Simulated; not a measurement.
## Band structure of CsCl

```
Cs Cl
1.0
     0.00000    3.51000    3.51000
     3.51000    0.00000    3.51000
     3.51000    3.51000    0.00000
Cs Cl
1 1
Cartesian
  0.0000 0.0000 0.0000
  3.5100 3.5100 3.5100
```

Atom numbers follow the list: Cs1, Cl2.

The cell comes from COD entry 9008620, which wasn't checked; take it as a given geometry.

Spin–orbit coupling is left out, though it moves levels of the heavy atoms by tenths of an eV or more.

All numbers below come from DFT, r2SCAN, all-electron LAPW, scalar-relativistic.

Numerical set-up: a Γ-centred 8×8×8 k mesh, Fermi–Dirac smearing of 0.02 eV, basis error target 0.25 meV/atom, no spin polarisation.

Points in fractions of the reciprocal vectors of this cell: Γ (0, 0, 0), X (0.5, 0, 0.5), U (0.625, 0.25, 0.625), K (0.375, 0.375, 0.75), L (0.5, 0.5, 0.5), W (0.5, 0.25, 0.75). The path joins them by straight lines in the order Γ–X–U–K–Γ–L–W–X; legs that retrace an earlier one aren't tabulated. Energies are in eV from the top of the valence band.

**Question.** Is there a gap, and where are the band edges?

**Answer.** 5.47 eV, indirect from X (0.5, 0, 0.5) to Γ (the direct gap is only 0.02 eV larger).

**Question.** List the levels between -5 and 5 eV at the symmetry points.

**Answer.** 
Γ: -0.02 (×3)
X: -0.01, 0.00 (×2)
U: -0.25, -0.16, -0.03
K: -0.25, -0.16, -0.03
L: -0.62, -0.35 (×2)
W: -0.38, -0.03 (×2)

Run time: the run behind this (2 atoms in its input) took 8.6 s on one thread (processor not recorded). The program was a development build.
